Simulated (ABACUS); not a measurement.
The system is CaGa2.

```
Ga Ca
1.0
     4.23886    0.00000    0.00000
    -2.11943    3.67096    0.00000
     0.00000    0.00000    4.41641
Ga Ca
2 1
Direct
  0.66667 0.33333 0.50000
  0.33333 0.66667 0.50000
  0.00000 0.00000 0.00000
```

The cell comes from a database or a generator and needn't be the stable form of this composition.

```yaml
Program: ABACUS 3.10.1
Task: single point
Functional: PBE
Potentials_or_basis: PseudoDojo NC SR 0.4.1 PBE standard
Cutoff: 1102 eV
Density_cutoff: 4408 eV
Basis: plane waves
k_mesh: 7 × 7 × 6
Occupations: fermi-dirac, width 0.05 eV
Spin: no spin polarisation
```

On this cell: pressure 1.4 GPa; largest force under 0.003 eV/Å; band gap on the k mesh none (metal or under the smearing width).

The same run follows on a disturbed copy (atoms moved at random, drawn with an rms of 0.05 Å):

```
CELL_PARAMETERS angstrom
4.23886 0.00000 0.00000
-2.11943 3.67096 0.00000
0.00000 0.00000 4.41641
ATOMIC_POSITIONS crystal
Ga 0.66973 0.32777 0.49388
Ga 0.33084 0.67016 0.49730
Ca 0.00730 0.00518 0.99867
```

What does the disturbed cell give?

The energy (extrapolated to zero smearing) moves by +3.9 meV/atom; pressure 1.5 GPa; largest force 0.401 eV/Å; band gap on the k mesh none (metal or under the smearing width).

Forces in eV/Å, atoms in the order of the input:
```
Ga  -0.286  0.279  0.024
Ga   0.322 -0.232  0.018
Ca  -0.036 -0.048 -0.043
```

Stress tensor (GPa, compression positive):
```
1.45 0.67 0.01
0.67 2.54 0.00
0.01 0.00 0.54
```

Of two timed runs behind this (PBE single point; inputs of 3 atoms), the shorter took 19 s of wall time and the longer 63 s, on 4 MPI ranks of Intel Xeon Platinum 8559C (Emerald Rapids). Launch command: `OMP_NUM_THREADS=1 mpirun -np 4 abacus > log`. The hosts were shared, so the times are rough.
